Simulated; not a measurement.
## All-electron card of Cs$_{2}$CoF$_{6}$

```
CELL_PARAMETERS angstrom
0.00000 4.45700 4.45700
4.45700 0.00000 4.45700
4.45700 4.45700 0.00000
ATOMIC_POSITIONS crystal
Cs 0.25000 0.25000 0.25000
Cs 0.75000 0.75000 0.75000
Co 0.00000 0.00000 0.00000
F 0.80500 0.19500 0.19500
F 0.19500 0.80500 0.19500
F 0.19500 0.80500 0.80500
F 0.80500 0.19500 0.80500
F 0.19500 0.19500 0.80500
F 0.80500 0.80500 0.19500
```

Atoms are numbered in the order listed.

Conventional cell: a = 8.914 Å, b = 8.914 Å, c = 8.914 Å, α = 90.00°, β = 90.00°, γ = 90.00°. Cs (atom 1) has 12 F at 3.19 Å as nearest neighbours. Around Co (atom 3) lie 6 F at 1.74 Å. F (atom 4) has 1 Co at 1.74 Å as nearest neighbours.

The cell comes from COD entry 1532033, which wasn't checked; take it as a given geometry.

Semilocal functionals without U often leave such compounds metallic or with too small a gap, and the real magnetic order may differ.

The magnetic state is the one reached from the start moments; no search over orders was made, so it needn't be the ground state.

Spin–orbit coupling is left out, though it moves levels of the heavy atoms by tenths of an eV or more.

Methods: DFT, PBE, all-electron LAPW, scalar-relativistic; DFT, PBE, PAW with the program's default frozen-core files, scalar-relativistic.

For LAPW: a Γ-centred 6×6×6 k mesh, Fermi–Dirac smearing of 0.05 eV, basis error target 0.5 meV/atom, spin-polarised from start moments Co3 2 μB. PAW takes a cutoff of 420 eV at this cell. The runs share mesh, smearing and spin set-up. Values come from LAPW unless marked.

```
Pressure at this cell                                                                                                  : 6.67 GPa
Band gap                                                                                                               : none at this level of theory (metallic, semimetallic, or a small gap that the functional closes)
Largest force                                                                                                          : 1.865 eV/Å on F4
Moment of the cell                                                                                                     : 1.00 μB
Moments in the spheres                                                                                                 : Cs1 0.00, Co3 0.77, F4 0.03 μB
Density of states at the Fermi level (0.2 eV bin)                                                                      : 14.55 states/eV per cell
Löwdin charges (with 0.25 e of the cell spilling out of the atomic basis, so their sizes and signs hang on that basis) : Cs1 0.88, Co3 1.65, F4 -0.53 e
Bader charges (from the PAW run)                                                                                       : Cs1 +0.93, Co3 +1.87, F4 -0.62 e
Volume per atom                                                                                                        : 132.8 bohr³
```

Cost: of two timed runs behind this (inputs of 9 atoms), the shorter needed 46 s of wall time and the longer 11 min, on 4 threads (processor not recorded). The program was a development build.
